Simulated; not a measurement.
The geometry is COD entry 1528373, unchecked; take it as a test cell.

An input for Sr₂IN: DFT, PBE, all-electron PAW with datasets made for the crystal, scalar-relativistic.

```yaml
crystal:
  lattice:
    - [2.005149637, 1.1576736827, 7.7046]
    - [-2.005149637, 1.1576736827, 7.7046]
    - [0.0, -2.3153473653, 7.7046]
  atoms:
    - { symbol: Sr, position: [0.2764, 0.2764, 0.2764] }
    - { symbol: Sr, position: [0.7236, 0.7236, 0.7236] }
    - { symbol: I, position: [0.0, 0.0, 0.0] }
    - { symbol: "N", position: [0.5, 0.5, 0.5] }
kpoints:
  mp_grid: { grid: [7, 7, 7] }
  band_path:
    path:
      - [0.0, 0.0, 0.0]
      - [0.5, 0.5, 0.5]
      - [0.8182817957, 0.1817182043, 0.5]
      - [0.5, -0.1817182043, 0.1817182043]
      - [0.5, 0.0, 0.0]
      - [0.0, 0.0, 0.0]
      - [0.3408591022, -0.3408591022, 0.0]
      - [0.6591408978, 0.0, 0.3408591022]
      - [0.5, 0.0, 0.5]
    npoints: 8
scf:
  occupations: { method: fermi_dirac, width: 0.03 }
hamiltonian:
  xc: pbe
  pseudopotentials: { kind: all_electron, datasets: crystal }
output:
  forces: true
  stress: true
  eigenvalues: true
  efg: { contact_densities: true }
```

Set-up and iterations as logged by the program (the results part is left out, to be predicted):

```
basis.fft_grid_basis auto: the FFT boxes are laid along the combinations [[1, 0, -1], [0, 1, -1], [0, 0, 1]] of the cell's own vectors, 4.010, 4.010 and 8.045 Å long. The dense box has 24×24×45 points. Along the cell's own vectors, as sized, it would have 45×45×45, 3.52 times as many. Of the 12 symmetry operations that the crystal satisfies within crystal.symmetry.tolerance (time reversal apart; of a slab, those that keep its plane) the dense box along the cell's own vectors carries 12, and the one as laid loses 8 of those. basis.fft_grid_basis: typed keeps the cell's own vectors: state it where this run's energies or levels are differenced outside the engine with another run's, or held beside a run that keeps those vectors.
hamiltonian.pseudopotentials.datasets: crystal makes datasets for this crystal and solves the spheres of its atoms anew in each pass: cutoff 240.0 eV, the density's 960.0 eV; for an error of 0.50 meV an atom under PBE, 2.0 meV for the cell; an energy difference from a run of another recipe may be off by several times the error for the cell, under r2SCAN by more, where some 0.1 meV an atom stays at smaller errors; N in spheres of 1.376 Å, 5 of its electrons in bands; Sr in spheres of 1.376 Å, 10 of its electrons in bands; I in spheres of 1.286 Å, 7 of its electrons in bands, 10 on its site; only band paths and densities of states list, in semicore columns, the levels of the semicore shells that are solved separately: 4d of I
band count auto-derived: 21 (N_el = 32.0; filled up to band 16; 20 by the electrons, moments and atoms)
Engine: dft
Pseudopotentials: kind: all_electron
Pseudopotential: Sr, paw, valence charge 10, recommended cutoff 240 eV (normal), Koelling and Harmon's equation, gaussian nucleus
Pseudopotential: I, paw, valence charge 17, recommended cutoff 240 eV (normal), Koelling and Harmon's equation, gaussian nucleus
Pseudopotential: N, paw, valence charge 5, recommended cutoff 240 eV (normal), Koelling and Harmon's equation, gaussian nucleus
Functional definition: PBE
  parameter kappa = 0.804
  parameter beta = 0.06672455060314922
  exchange = pbe_x(kappa = kappa, mu = beta*pi^2/3)
  correlation = pbe_c(beta = beta)
Crystal: 4 atoms, lattice volume = 107.309 Å³
Basis set: ecut = 240 eV, 889 PW (Γ), FFT grids on a1−a3, a2−a3, a3, exchange–correlation on 48×48×90 points (8 copies of the dense FFT grid, shifted against one another)
Bands: 21, of which v1, the nominal top of the filled ones, is band 16 counted from 1 (15 counted from 0)
Symmetry: 12 space group operations
Space group: R-3m (ITA 166), of the structure as read, at distance tolerance 4.8e-5 Å
k-points: 44 of 343
Non-local potential: Sr, projectors of the file, l = 0: 2, l = 1: 2, l = 2: 2
Non-local potential: I, projectors of the file, l = 0: 1, l = 1: 1
Non-local potential: N, projectors of the file, l = 0: 2, l = 1: 2
PAW form: soft (Blöchl's): semilocal exchange-correlation on the pseudo side does not see the compensation charge
PAW one-centre angular grid: Sr, 110 points (default); XC on its mesh's 1893 points in the sphere
PAW one-centre angular grid: I, 110 points (default); XC on its mesh's 1835 points in the sphere
PAW one-centre angular grid: N, 110 points (default); XC on its mesh's 2063 points in the sphere
Initial density: superposition of atomic densities (neutral atoms: chi_scale 0, normalization atom)
Initial wavefunctions: pseudopotential atomic-orbital guess
Functional: x = pbe(κ = 0.804, μ = 0.2195149727645171), c = pbe(β = 0.06672455060314922)
iter 1 solved again at ethr=8.89e-2 eV; its pass at ethr=1.00e-1 eV (dr2=2.84e1 eV) is discarded
SCF iter   1: F=—  HF=-368164.912913 eV  |F-HF|=—  |Δ(HF+E_count)|=         —  Δρ=9.94e-2  dr2=3.15e1  ethr=8.89e-2  ⟨swp⟩=3.2  Hψ=5226  notcnv=0
SCF iter   2: F=—  HF=-368180.085112 eV  |F-HF|=—  |Δ(HF+E_count)|=    1.52e1  Δρ=1.88e-1  dr2=1.45e2  ethr=8.89e-2  ⟨swp⟩=5.0  Hψ=2312  notcnv=0  defer=26  recentre
SCF iter   3: F=—  HF=-368163.578770 eV  |F-HF|=—  |Δ(HF+E_count)|=    1.65e1  Δρ=4.12e-2  dr2=5.11e0  ethr=8.89e-2  ⟨swp⟩=4.2  Hψ=2311  notcnv=0
SCF iter   4: F=—  HF=-368163.455176 eV  |F-HF|=—  |Δ(HF+E_count)|=   1.24e-1  Δρ=4.30e-2  dr2=5.55e0  ethr=1.60e-2  ⟨swp⟩=3.1  Hψ=1997  notcnv=0
SCF iter   5: F=—  HF=-368163.416736 eV  |F-HF|=—  |Δ(HF+E_count)|=   3.84e-2  Δρ=4.10e-2  dr2=4.83e0  ethr=1.60e-2  ⟨swp⟩=2.0  Hψ=1848  notcnv=0
iter 6 solved again at ethr=2.52e-4 eV; its pass at ethr=1.51e-2 eV (dr2=8.06e-2 eV) is discarded
SCF iter   6: F=—  HF=-368163.199395 eV  |F-HF|=—  |Δ(HF+E_count)|=   2.17e-1  Δρ=5.39e-3  dr2=6.20e-2  ethr=2.52e-4  ⟨swp⟩=4.1  Hψ=4328  notcnv=0  defer=14
eigensolver tolerance schedule: the retry pair's looser diagonalisation over-reported the residual by 0.30 of it (diagonalisation noise at 0.31 of the residual, at the tolerance the schedule requests for it); recorded, not acted on — ethr = c·dr2/N_el stays at c = 1.0e-1
SCF iter   7: F=—  HF=-368163.197948 eV  |F-HF|=—  |Δ(HF+E_count)|=   1.45e-3  Δρ=4.84e-3  dr2=9.88e-2  ethr=1.94e-4  ⟨swp⟩=3.9  Hψ=2217  notcnv=0  defer=5
SCF iter   8: F=—  HF=-368163.193491 eV  |F-HF|=—  |Δ(HF+E_count)|=   4.46e-3  Δρ=1.79e-3  dr2=1.75e-2  ethr=1.94e-4  ⟨swp⟩=2.2  Hψ=1780  notcnv=0  defer=3
SCF iter   9: F=—  HF=-368163.194033 eV  |F-HF|=—  |Δ(HF+E_count)|=   5.43e-4  Δρ=6.09e-4  dr2=7.00e-4  ethr=5.46e-5  ⟨swp⟩=2.7  Hψ=1797  notcnv=0  defer=12
SCF iter  10: F=—  HF=-368163.194219 eV  |F-HF|=—  |Δ(HF+E_count)|=   1.85e-4  Δρ=8.48e-4  dr2=1.52e-3  ethr=2.19e-6  ⟨swp⟩=3.5  Hψ=2224  notcnv=0  defer=6
SCF iter  11: F=—  HF=-368163.194134 eV  |F-HF|=—  |Δ(HF+E_count)|=   8.42e-5  Δρ=1.17e-4  dr2=2.43e-5  ethr=2.19e-6  ⟨swp⟩=3.1  Hψ=1886  notcnv=0  defer=3
SCF iter  12: F=—  HF=-368163.194141 eV  |F-HF|=—  |Δ(HF+E_count)|=   6.99e-6  Δρ=4.17e-5  dr2=3.28e-6  ethr=7.58e-8  ⟨swp⟩=3.2  Hψ=1858  notcnv=0  defer=2
SCF iter  13: F=—  HF=-368163.194142 eV  |F-HF|=—  |Δ(HF+E_count)|=   7.46e-7  Δρ=3.00e-5  dr2=2.76e-6  ethr=1.02e-8  ⟨swp⟩=2.7  Hψ=1692  notcnv=0  defer=2
SCF iter  14: F=-368163.194142 eV  HF=-368163.194142 eV  |F-HF|=6.81e-8  |Δ(HF+E_count)|=   8.15e-9  Δρ=6.13e-6  dr2=8.68e-8  ethr=8.61e-9  ⟨swp⟩=2.0  Hψ=1656  notcnv=0  defer=1
```

(1) What pressure will this run report?

(2) How large will the largest force be?

(3) Is there a band gap?

Results:

(1) 26.4 GPa (positive in compression).

(2) 8.650 eV/Å.

(3) none: bands cross the Fermi level, a metal.

The run behind this (4 atoms in its input) needed 64 s (wall time) on one thread (processor not recorded). The program was a development build.
